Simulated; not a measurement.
Computed with an electronic-structure code, DFT PBE, scalar-relativistic, plane waves, PAW. Settings: cutoff 420 eV, Γ-centred meshes no coarser than 0.19 Å⁻¹ for metals and 0.3 Å⁻¹ for insulators (2π included), Gaussian smearing.

Temperature and zero-point effects are left out. The comparison covers the computed candidates alone. The k mesh leaves about 4 meV/atom of noise in metals. Spin–orbit coupling is left out. Magnetic atoms first started from parallel or listed moments, and other orders weren't tried. The functional can misorder magnetic and non-magnetic phases.

3 distinct structures were compared, and only named types are asked about.

(1) Which is lower for FeSb3, the Cu3Au (L1_2) or the A15 structure, and by how much?

## Answers

(1) The A15 structure, by 9 meV/atom. It takes 23.7 Å³/atom against 24.0.

Timing: 5 of the runs behind this (PBE cell relaxation) needed 12 s to 9.4 min of wall time each (median 3 min), on 1 to 4 threads of various Arm Neoverse and Intel Xeon processors. The hosts were shared with other jobs. The program was a development build.
